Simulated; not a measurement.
# SiC (Moissanite 3C) (F-43m): a series of runs

Runs on SiC (Moissanite 3C). Level: B3LYP5. Tasks: band structure, single point, equation of state.

Everything below comes from runs of the program. Logs are shortened: lines on timing, memory, paths and dates and some standing lists are left out, and cuts for length are marked.

**Experimental background.**

From “Insight into the structural, elastic and electronic properties of a new orthorhombic 6O-SiC polytype”, 2020, pmc:7200658, for a bulk crystal of SiC: band gap 2.4 eV (indirect).

The runs below are set against these values where they give the same quantity.

## (1) Starting point

The structure is cubic, space group F-43m (No. 216). Conventional cell: a = 4.358 Å, b = 4.358 Å, c = 4.358 Å, α = 90.00°, β = 90.00°, γ = 90.00°. Si (site symmetry -43m) is surrounded by 4 C at 1.89 Å. C (site symmetry -43m) is surrounded by 4 Si at 1.89 Å.

## (2) Band structure, B3LYP5

input.yaml reads:

```yaml
crystal:
  lattice:
    - [0.0, 2.179, 2.179]
    - [2.179, 0.0, 2.179]
    - [2.179, 2.179, 0.0]
  atoms:
    - { symbol: Si, position: [0.0, 0.0, 0.0] }
    - { symbol: C, position: [0.75, 0.75, 0.75] }
hamiltonian:
  xc: b3lyp5
  pseudopotentials: { kind: paw }
kpoints:
  mp_grid: { grid: [6, 6, 6] }
  band_path:
    path:
      - [[0.0, 0.0, 0.0], [0.5, 0.0, 0.5], [0.5, 0.25, 0.75], [0.375, 0.375, 0.75], [0.0, 0.0, 0.0], [0.5, 0.5, 0.5], [0.625, 0.25, 0.625], [0.5, 0.25, 0.75], [0.5, 0.5, 0.5], [0.375, 0.375, 0.75]]
      - [[0.625, 0.25, 0.625], [0.5, 0.0, 0.5]]
    npoints: 4
scf:
  occupations: { method: fermi_dirac, width: 0.05 }
  n_extra_bands: 6
output:
  forces: true
  stress: true
  eigenvalues: true
  fatbands: false
  write_density: true
  write_potential: true
  elf: true
  volumetric_format: npy
```

Potentials or basis: built-in PAW.

Started as:

```
$ dft run input.yaml --threads 2 --pin off --max-ram 5632MiB --backend cpu --events-out ev --progress --plain --runs-dir out
```

Output:

```text
Warning: output.stress: scf.convergence.dr2_threshold = 1e-7 eV (the SCF's general default) is looser than the 2e-10 eV advised for a printed stress (1e-10 eV for each atom of the cell: 2). What an SCF threshold leaves in a stress goes as its square root, and in the free energy as the threshold itself, and one threshold admits the most on a small cell: of the crystals measured, under no hybrid functional and no lock of the moments, on runs that ended without the residual-converged pass, on stresses that held no estimate of that error, the worst erred by over 100 MPa in a component at 1e-7 eV an atom and by under 5 at 1e-10. Set scf.convergence.dr2_threshold to 2e-10 eV or tighter. The threshold is an SCF's pass mark: one that does not reach it within its budget of iterations ends unconverged, or closes short of it on a stop that the run arms, and scf.convergence.dr2_threshold's page says what that costs each kind of run
Warning: output.stress: scf.exx.energy_threshold = 1e-6 eV is looser than the 2e-8 eV advised for a stress under a hybrid functional (1e-8 eV for each atom of the cell: 2). Every SCF of the exchange loop can meet its threshold on dr2 while the loop round them stops early: no threshold on dr2 bounds what that leaves in the stress. Set scf.exx.energy_threshold to 2e-8 eV or tighter. The threshold is the loop's pass mark: a loop that does not reach it within its budget of cycles ends unconverged, and scf.exx.energy_threshold's page has the law
Warning: RAYON_NUM_THREADS=2 ignored (pool sized by the plan → 2); use --threads N
scf.n_extra_bands = 6 over 4 filled bands (N_el = 8.0): the run solves 10 bands
Engine: dft, x86_64-unknown-linux-gnu
Pseudopotentials: kind: paw
Pseudopotential: Si, paw, valence charge 4, recommended cutoff 420 eV (normal), Si.paw
Pseudopotential: C, paw, valence charge 4, recommended cutoff 420 eV (normal), C.paw
Functional definition: B3LYP5
  parameter a0 = 0.2
  parameter ax = 0.72
  parameter ac = 0.81
  exchange = (1 - a0 - ax)*slater_x + ax*b88_x + a0*exact_x
  correlation = (1 - ac)*vwn5_c + ac*lyp_c
Crystal: 2 atoms, lattice volume = 20.692 Å³
Basis set: ecut = 420 eV, 411 PW (Γ), exchange–correlation on 48×48×48 points (8 copies of the dense FFT grid, shifted against one another)
Bands: 10, of which v1, the nominal top of the filled ones, is band 4 counted from 1 (3 counted from 0)
Symmetry: 24 space group operations
Space group: F-43m (ITA 216), of the structure as read, at distance tolerance 2.7e-5 Å
k-points: 16 of 216 (time reversal used)
Non-local potential: Si, projectors of the file, l = 0: 2, l = 1: 2, l = 2: 2
Non-local potential: C, projectors of the file, l = 0: 2, l = 1: 2, l = 2: 1
PAW form: soft (Blöchl's): semilocal exchange-correlation on the pseudo side does not see the compensation charge
PAW frozen core: Si, regenerated for the run's functional, and the local potential with it (the file was generated under x = pbe(κ = 0.804, μ = 0.2195149727645171), c = pbe(β = 0.06672455060314922))
PAW frozen core: C, regenerated for the run's functional, and the local potential with it (the file was generated under x = pbe(κ = 0.804, μ = 0.2195149727645171), c = pbe(β = 0.06672455060314922))
PAW one-centre angular grid: Si, 110 points (default); XC on 64 Gauss nodes
PAW one-centre angular grid: C, 110 points (default); XC on 64 Gauss nodes
Initial density: superposition of atomic densities (neutral atoms: chi_scale 0, normalization atom), corrected by the library's trained network
Initial wavefunctions: pseudopotential atomic-orbital guess
Functional: x = 0.1 slater + 0.9 b88, c = 0.19 vwn5 + 0.81 lyp, warm-up for x = 0.08 slater + 0.72 b88 + 0.2 exact, c = 0.19 vwn5 + 0.81 lyp
SCF iter   1: F=—  HF=-889.278028 eV  |F-HF|=—  |Δ(HF+E_count)|=         —  Δρ=1.41e-2  dr2=4.22e-2  ethr=1.77e-3  ⟨swp⟩=7.2  Hψ=783  notcnv=0
preconditioner: auto → none  [insulator: Δε(μ)=1.835 eV  Ē_g=16.366 eV  σ=0.050 eV  W_gap=1.00  n_scr=0 (ndim 8)  ℏωp=23.1 eV  f_vac=0.000  D(μ)=0.00/eV (n_scr^D=0)]
iter 2 solved again at ethr=3.24e-5 eV; its pass at ethr=5.27e-4 eV (dr2=2.59e-3 eV) is discarded
SCF iter   2: F=—  HF=-889.264631 eV  |F-HF|=—  |Δ(HF+E_count)|=   1.34e-2  Δρ=3.40e-3  dr2=2.66e-3  ethr=3.24e-5  ⟨swp⟩=2.3  Hψ=626  notcnv=0  defer=1
SCF iter   3: F=—  HF=-889.263748 eV  |F-HF|=—  |Δ(HF+E_count)|=   8.83e-4  Δρ=1.23e-3  dr2=2.85e-4  ethr=3.24e-5  ⟨swp⟩=2.1  Hψ=232  notcnv=0  defer=1
[... 13 lines left out ...]
SCF 2 stopped early in 5 iterations: F = -890.396775 eV  dr2 = 4.66e-7
hybrid outer 1: dexx = +1.931e-3 eV, tail = 2.17e-6 eV
Frozen-core exchange: fock
SCF iter   1: F=—  HF=-890.396770 eV  |F-HF|=—  |Δ(HF+E_count)|=         —  Δρ=1.84e-5  dr2=3.59e-8  ethr=1.35e-7  ⟨swp⟩=3.2  Hψ=364  notcnv=0
preconditioner: auto → none  [insulator: Δε(μ)=2.984 eV  Ē_g=18.614 eV  σ=0.050 eV  W_gap=1.00  n_scr=0 (ndim 8)  ℏωp=23.1 eV  f_vac=0.000  D(μ)=0.00/eV (n_scr^D=0)]
SCF iter   2: F=-890.396770 eV  HF=-890.396770 eV  |F-HF|=2.00e-9  |Δ(HF+E_count)|=   3.99e-9  Δρ=5.07e-6  dr2=3.67e-9  ethr=4.06e-10  ⟨swp⟩=3.6  Hψ=295  notcnv=0
SCF 3 converged in 2 iterations: F = -890.396770 eV  dr2 = 3.67e-9
  Residual-converged pass: ⟨swp⟩=2.6  Hψ=245  notcnv=0  max |occ|·‖R‖ = 2.4e-6 eV (tolerance 2.4e-6 eV)  dr2=3.68e-9  dr2_onsite=1.76e-10  max |Δocc| = 3.7e-25
hybrid outer 2: dexx = +2.240e-8 eV, tail = 8.02e-9 eV, Δε = 1.06e-3 eV (about 8.14e-5 eV left of the loop's levels)
NSCF: frozen V_eff on 42 k-points
hybrid SCF converged: 2 outer / 7 inner (+4 warm-up), last move |dexx| = 2.24e-8 eV, tail = 8.02e-9 eV
Stability not checked: this state was not tested for a lower state beside it, because the functional holds exact exchange (a hybrid, or Hartree-Fock), whose exchange loop this test does not read (fock_operator; see scf.lower_state_search)
Free energy (F): -890.396770 eV
Frozen-core exchange: fock
Harris-Foulkes:  -890.396770 eV  (|F-HF|=2.00e-9)
Internal energy: -890.396770 eV  (E = F + TS)
E sigma→0 (E₀):  -890.396770 eV
Fermi energy:    10.465307 eV
--- Per-component energies (eV) ---
  E_band       = 21.338719
  E_kinetic    = 137.182312
  E_local      = -107.439231  (includes V_loc(G=0)·N_el)
  E_nonlocal   = 52.599295
  E_hartree    = 33.407770
  E_xc         = -85.284570
  E_vxc        = -87.823919  (∫ρ·V_xc dr)
  E_exx        = -14.865979  (= α·E_x^exact, valence–valence)
  E_paw        = -621.178908  (= ΣΔE_a)
  E_vpaw       = -10.263219  (= ΣTr[D̂ρ^β])
  E_aug_tail   = 0.000011  (compensation charges beyond the density's cutoff)
  E_ewald      = -284.783780
  E_core_change = -0.033689  (= ΣΔE_core)
  E_smearing   = -0.000000  (= −TS)
  E_closure    = -0.000000  (closes the sum)
  Σ components = -890.396770   (vs F -890.396770, Δ=0.00e0)
--- Forces (eV/Å), atoms counted from 1 ---
  atom   1  Si    -0.00000000     0.00000000     0.00000000
  atom   2  C      0.00000000    -0.00000000    -0.00000000
  max |Σ_I F_I| component: 1.48e-16 eV/Å
--- Stress (GPa, compression-positive) ---
        2.855073       0.000000      -0.000000
       -0.000000       2.855073       0.000000
       -0.000000       0.000000       2.855073
  P = ⅓ Tr σ = 2.8551 GPa (28.551 kbar)
--- Band table (eV; the first three rows and the last of 16) ---
  k-point 0: bands = ["-7.5796", "8.9733", "8.9733", "8.9733", "17.0383", "18.0069", "18.0069", "18.0069", "25.4573", "25.4573"]
  k-point 1: bands = ["-7.0078", "6.4769", "8.6255", "8.6255", "17.0724", "18.5635", "18.5635", "19.1916", "23.9206", "23.9206"]
  k-point 2: bands = ["-5.3954", "2.4020", "8.0724", "8.0724", "16.3593", "18.4058", "18.4058", "20.9547", "25.2847", "25.2847"]
  k-point 15: bands = ["-2.1378", "1.1672", "4.2378", "4.4387", "14.6436", "17.8143", "21.8120", "23.2004", "25.3233", "28.8638"]
```

bands.tsv:

```text
# k_distance	band_0	band_1	band_2	band_3	band_4	band_5	band_6	band_7	band_8	band_9
# fermi_ev = 10.465328
# lock_threshold_ev = 1e-6
# [0, 0, 0] at k_distance = 0.000000
# [0.5, 0, 0.5] at k_distance = 1.441759
[... 20 lines left out ...]
1.621979	-12.738511	-9.743536	-5.137179	-5.133719	1.985405	4.950864	14.059511	14.733418	15.138043	19.795629
[... 32 lines left out ...]
8.745196	-12.782343	-9.275189	-7.282377	-4.239265	3.282429	8.083901	12.394507	13.039427	13.640990	16.513392
8.872631	-12.705118	-9.478944	-6.700850	-4.507665	2.762672	6.684394	13.235655	13.692679	14.226948	17.714191
9.000066	-12.720126	-9.662810	-5.903672	-4.706245	2.234285	5.486896	13.980119	14.220148	14.861551	18.951698
9.127500	-12.754016	-9.785703	-5.177650	-4.827977	1.728621	4.725055	14.511518	14.578048	15.341516	20.118253
9.254935	-12.769013	-9.828518	-4.869086	-4.869086	1.491679	4.475056	14.706772	14.706772	15.520246	20.754100
```

It took 56 s on 2 threads of AMD EPYC 7R43 (Zen 3), shared host; peak memory 0.73 GiB.

What came out:

```
Free energy             : -890.3968 eV
Pressure                : 2.9 GPa
Band gap on the k mesh  : 2.98 eV, indirect (least direct gap 6.36 eV)
Band gap along the path : 2.98 eV, indirect (least direct gap 6.36 eV)
```

Levels at the corners of the path, in eV from the valence-band top:
```csv
point,band 1,band 2,band 3,band 4,band 5,band 6,band 7,band 8
Γ,-16.55,0.00,0.00,0.00,8.06,9.03,9.03,9.03
X,-11.28,-8.34,-3.38,-3.38,2.98,5.97,16.20,16.20
W,-11.05,-7.53,-5.24,-4.85,6.95,11.35,11.38,11.63
K,-11.29,-7.78,-5.79,-2.75,4.77,9.58,13.89,14.53
Γ,-16.55,0.00,0.00,0.00,8.06,9.03,9.03,9.03
L,-12.82,-9.06,-1.13,-1.13,7.12,9.01,9.01,12.16
U,-11.29,-7.78,-5.79,-2.75,4.77,9.58,13.89,14.53
W,-11.05,-7.53,-5.24,-4.85,6.95,11.35,11.38,11.63
L,-12.82,-9.06,-1.13,-1.13,7.12,9.01,9.01,12.16
K,-11.29,-7.78,-5.79,-2.75,4.77,9.58,13.89,14.53
U,-11.29,-7.78,-5.79,-2.75,4.77,9.58,13.89,14.53
X,-11.28,-8.34,-3.38,-3.38,2.98,5.97,16.20,16.20
```

Caveat: the pressure holds a Pulay correction of +0.3 GPa for the finite cutoff; the PAW data sets come from PBE, with cores solved anew for the run's functional, which leaves a small shift of forces and pressure; the thresholds are loose for stress.

## (3) Single point, B3LYP5, 9.73 Å³/atom (volume scaled by 0.94)

input.yaml reads:

```yaml
crystal:
  lattice:
    - [0.0, 2.1345181309, 2.1345181309]
    - [2.1345181309, 0.0, 2.1345181309]
    - [2.1345181309, 2.1345181309, 0.0]
  atoms:
    - { symbol: Si, position: [0.0, 0.0, 0.0] }
    - { symbol: C, position: [0.75, 0.75, 0.75] }
hamiltonian:
  xc: b3lyp5
  pseudopotentials: { kind: paw }
kpoints:
  mp_grid: { grid: [5, 5, 5] }
scf:
  occupations: { method: fermi_dirac, width: 0.05 }
output:
  forces: true
  stress: true
  eigenvalues: true
  write_density: true
  write_potential: true
  elf: true
  volumetric_format: npy
```

Potentials or basis: built-in PAW.

Started as:

```
$ dft run input.yaml --threads 2 --pin off --max-ram 5632MiB --backend cpu --events-out ev --progress --plain --runs-dir out
```

Output:

```text
Warning: output.stress: scf.convergence.dr2_threshold = 1e-7 eV (the SCF's general default) is looser than the 2e-10 eV advised for a printed stress (1e-10 eV for each atom of the cell: 2). What an SCF threshold leaves in a stress goes as its square root, and in the free energy as the threshold itself, and one threshold admits the most on a small cell: of the crystals measured, under no hybrid functional and no lock of the moments, on runs that ended without the residual-converged pass, on stresses that held no estimate of that error, the worst erred by over 100 MPa in a component at 1e-7 eV an atom and by under 5 at 1e-10. Set scf.convergence.dr2_threshold to 2e-10 eV or tighter. The threshold is an SCF's pass mark: one that does not reach it within its budget of iterations ends unconverged, or closes short of it on a stop that the run arms, and scf.convergence.dr2_threshold's page says what that costs each kind of run
Warning: output.stress: scf.exx.energy_threshold = 1e-6 eV is looser than the 2e-8 eV advised for a stress under a hybrid functional (1e-8 eV for each atom of the cell: 2). Every SCF of the exchange loop can meet its threshold on dr2 while the loop round them stops early: no threshold on dr2 bounds what that leaves in the stress. Set scf.exx.energy_threshold to 2e-8 eV or tighter. The threshold is the loop's pass mark: a loop that does not reach it within its budget of cycles ends unconverged, and scf.exx.energy_threshold's page has the law
Warning: RAYON_NUM_THREADS=2 ignored (pool sized by the plan → 2); use --threads N
[... 10 set-up lines as earlier in the session ...]
Crystal: 2 atoms, lattice volume = 19.450 Å³
Basis set: ecut = 420 eV, 339 PW (Γ), exchange–correlation on 48×48×48 points (8 copies of the dense FFT grid, shifted against one another)
Bands: 8, of which v1, the nominal top of the filled ones, is band 4 counted from 1 (3 counted from 0)
[... 2 set-up lines as earlier in the session ...]
k-points: 10 of 125 (time reversal used)
[... 10 set-up lines as earlier in the session ...]
SCF iter   1: F=—  HF=-889.146696 eV  |F-HF|=—  |Δ(HF+E_count)|=         —  Δρ=1.60e-2  dr2=5.15e-2  ethr=1.77e-3  ⟨swp⟩=6.0  Hψ=377  notcnv=0
[... 21 lines left out ...]
preconditioner: auto → none  [insulator: Δε(μ)=3.477 eV  Ē_g=16.938 eV  σ=0.050 eV  W_gap=1.00  n_scr=0 (ndim 8)  ℏωp=23.8 eV  f_vac=0.000  D(μ)=0.00/eV (n_scr^D=0)]
SCF iter   2: F=-890.295772 eV  HF=-890.295772 eV  |F-HF|=1.64e-9  |Δ(HF+E_count)|=   4.15e-9  Δρ=5.26e-6  dr2=3.52e-9  ethr=3.24e-10  ⟨swp⟩=3.1  Hψ=154  notcnv=0
SCF 3 converged in 2 iterations: F = -890.295772 eV  dr2 = 3.52e-9
  Residual-converged pass: ⟨swp⟩=2.9  Hψ=147  notcnv=0  max |occ|·‖R‖ = 2.4e-6 eV (tolerance 2.4e-6 eV)  dr2=3.49e-9  dr2_onsite=2.34e-10  max |Δocc| = 1.8e-25
hybrid outer 2: dexx = +2.219e-8 eV, tail = 7.88e-9 eV, Δε = 1.09e-3 eV (about 8.14e-5 eV left of the loop's levels)
hybrid SCF converged: 2 outer / 7 inner (+3 warm-up), last move |dexx| = 2.22e-8 eV, tail = 7.88e-9 eV
Stability not checked: this state was not tested for a lower state beside it, because the functional holds exact exchange (a hybrid, or Hartree-Fock), whose exchange loop this test does not read (fock_operator; see scf.lower_state_search)
Free energy (F): -890.295772 eV
Frozen-core exchange: fock
Harris-Foulkes:  -890.295772 eV  (|F-HF|=1.64e-9)
Internal energy: -890.295772 eV  (E = F + TS)
E sigma→0 (E₀):  -890.295772 eV
Fermi energy:    11.478767 eV
--- Per-component energies (eV) ---
  E_band       = 26.341094
  E_kinetic    = 140.786827
  E_local      = -103.885569  (includes V_loc(G=0)·N_el)
  E_nonlocal   = 53.455025
  E_hartree    = 32.899126
  E_xc         = -86.178979
  E_vxc        = -88.992038  (∫ρ·V_xc dr)
  E_exx        = -15.116841  (= α·E_x^exact, valence–valence)
  E_paw        = -621.503212  (= ΣΔE_a)
  E_vpaw       = -10.587729  (= ΣTr[D̂ρ^β])
  E_aug_tail   = 0.000015  (compensation charges beyond the density's cutoff)
  E_ewald      = -290.718475
  E_core_change = -0.033689  (= ΣΔE_core)
  E_smearing   = -0.000000  (= −TS)
  E_closure    = 0.000000  (closes the sum)
  Σ components = -890.295772   (vs F -890.295772, Δ=0.00e0)
--- Forces (eV/Å), atoms counted from 1 ---
  atom   1  Si    -0.00000000     0.00000000    -0.00000000
  atom   2  C      0.00000000    -0.00000000    -0.00000000
  max |Σ_I F_I| component: 1.11e-16 eV/Å
--- Stress (GPa, compression-positive) ---
       18.841306       0.000000      -0.000000
       -0.000000      18.841306       0.000000
       -0.000000       0.000000      18.841306
  P = ⅓ Tr σ = 18.8413 GPa (188.413 kbar)
--- Band table (eV; the first three rows and the last of 10) ---
  k-point 0: bands = ["-7.2965", "9.7578", "9.7578", "9.7578", "18.6334", "19.2748", "19.2748", "19.2748"]
  k-point 1: bands = ["-6.4366", "6.3860", "9.2866", "9.2866", "18.3122", "19.9174", "19.9174", "21.1067"]
  k-point 2: bands = ["-4.1309", "1.5157", "8.7015", "8.7015", "17.5965", "19.2467", "19.2467", "22.3340"]
  k-point 9: bands = ["-2.3180", "2.4148", "4.4508", "6.0016", "16.5153", "20.2677", "21.0007", "24.7314"]
```

v_z.tsv:

```text
# z_ang	v_es[eV]	v_tot[eV]
# format = dft-planar-average/11
# xc	b3lyp5
# density_cutoff_ev	1680
# datasets	Si=:simpson_from_first_knot:soft:fock:shift=-870790	C=:simpson_from_first_knot:soft:fock:shift=-181462
# lattice	0.000000000	2.134518131	2.134518131
# lattice	2.134518131	0.000000000	2.134518131
# lattice	2.134518131	2.134518131	0.000000000
# sites	2
# site	14	0.000000000	0.000000000	0.000000000
# site	6	3.201777196	3.201777196	3.201777196
0.000000	-4.327764e0	-1.489072e1
0.125778	-3.399920e0	-1.347548e1
0.251555	-2.227928e0	-1.172737e1
0.377333	-6.781088e-1	-9.537590e0
0.503111	1.226683e0	-6.978086e0
0.628888	3.389104e0	-4.220051e0
[... 16 lines left out ...]
2.767109	-5.785439e0	-1.694863e1
2.892887	-5.152520e0	-1.609590e1
```

It took 4.4 s on 2 threads of AMD EPYC 7R43 (Zen 3), shared host; peak memory 0.58 GiB.

What came out:

| Quantity | Value |
| --- | --- |
| Free energy | -890.2958 eV |
| Pressure | 18.8 GPa |
| Band gap on the k mesh | 3.48 eV, indirect (least direct gap 6.75 eV) |

Caveat: the k mesh is coarse (spacing up to 0.51 Å⁻¹), so the values aren't converged, least of all with exact exchange; odd divisions of the mesh miss points on the zone boundary, where band edges often lie, so the gap on the mesh can be too wide; the pressure holds a Pulay correction of +0.3 GPa for the finite cutoff; the PAW data sets come from PBE, with cores solved anew for the run's functional, which leaves a small shift of forces and pressure; the thresholds are loose for stress.

## (4) Single point, B3LYP5, 9.93 Å³/atom (volume scaled by 0.96)

input.yaml, as its differences from that of step 3:

```diff
@@ -2,5 +2,5 @@
   lattice:
-    - [0.0, 2.1345181309, 2.1345181309]
-    - [2.1345181309, 0.0, 2.1345181309]
-    - [2.1345181309, 2.1345181309, 0.0]
+    - [0.0, 2.149550444, 2.149550444]
+    - [2.149550444, 0.0, 2.149550444]
+    - [2.149550444, 2.149550444, 0.0]
   atoms:
```

Started as:

```
$ dft run input.yaml --threads 2 --pin off --max-ram 5632MiB --backend cpu --events-out ev --progress --plain --runs-dir out
```

Wall time 4.5 s (2 threads of AMD EPYC 7R43 (Zen 3), shared host); peak memory 0.59 GiB.

Results (log left out):

| Item | Value |
| --- | --- |
| Free energy | -890.3367 eV |
| Pressure | 13.0 GPa |
| Band gap on the k mesh | 3.48 eV, indirect (least direct gap 6.71 eV) |

Caveat: the k mesh is coarse (spacing up to 0.51 Å⁻¹), so the values aren't converged, least of all with exact exchange; odd divisions of the mesh miss points on the zone boundary, where band edges often lie, so the gap on the mesh can be too wide; the pressure holds a Pulay correction of +0.3 GPa for the finite cutoff; the PAW data sets come from PBE, with cores solved anew for the run's functional, which leaves a small shift of forces and pressure; the thresholds are loose for stress.

(Part 1 of 2 ends here.)
